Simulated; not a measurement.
**Deforming HgPt**

```
CELL_PARAMETERS angstrom
2.97100 0.00000 0.00000
0.00000 2.97100 0.00000
0.00000 0.00000 3.82500
ATOMIC_POSITIONS crystal
Hg 0.00000 0.00000 0.00000
Pt 0.50000 0.50000 0.50000
```

Atoms are numbered in the order listed.

The cell is COD entry 1523215, as deposited and not checked against the literature; nothing was relaxed.

No spin–orbit coupling, which matters for the heavy atoms here.

Method: DFT, LDA, all-electron LAPW, scalar-relativistic.

Settings: a Γ-centred 12×12×10 k mesh, Fermi–Dirac smearing of 0.03 eV, basis error target 0.5 meV/atom, no spin polarisation.

The unchanged cell is at -1.65 GPa.

In a metal, stresses and small energies carry noise from the k mesh.

x, y and z are the Cartesian axes of the cell as listed; fractional coordinates follow a strain, and an engineering shear is twice the off-diagonal strain component.

Q: With this change (equal xy, yz and zx engineering shear strains of -2 %), what becomes of the energy and stress?

A: Energy change +3 meV/atom; stress change (xx, yy, zz, yz, xz, xy) 0.16, 0.16, 0.42, 1.24, 1.24, 0.92 GPa, compression positive.

With equal xy, yz and zx engineering shear strains of -1 %: energy change under 1 meV/atom; stress change (xx, yy, zz, yz, xz, xy) 0.04, 0.04, 0.09, 0.59, 0.59, 0.43 GPa, compression positive.

Q: With this change (equal xy, yz and zx engineering shear strains of +1 %), what becomes of the energy and stress?

A: Energy change under 1 meV/atom; stress change (xx, yy, zz, yz, xz, xy) 0.04, 0.04, 0.09, -0.50, -0.50, -0.33 GPa, compression positive.

With equal xy, yz and zx engineering shear strains of +2 %: energy change +3 meV/atom; stress change (xx, yy, zz, yz, xz, xy) 0.18, 0.18, 0.36, -0.88, -0.88, -0.53 GPa, compression positive.

Run times: 5 timed runs behind this (inputs of 2 atoms) needed 82 s to 3.7 min of wall time each (median 3.6 min), on one thread of Arm Neoverse V2 or Intel Xeon Platinum 8488C (Sapphire Rapids). Launch command: `dft run input.yaml --threads 1 --pin off --max-ram 3072MiB --backend cpu --events-out ev --progress --plain --runs-dir out`. The hosts were shared with other jobs. The program was a development build.
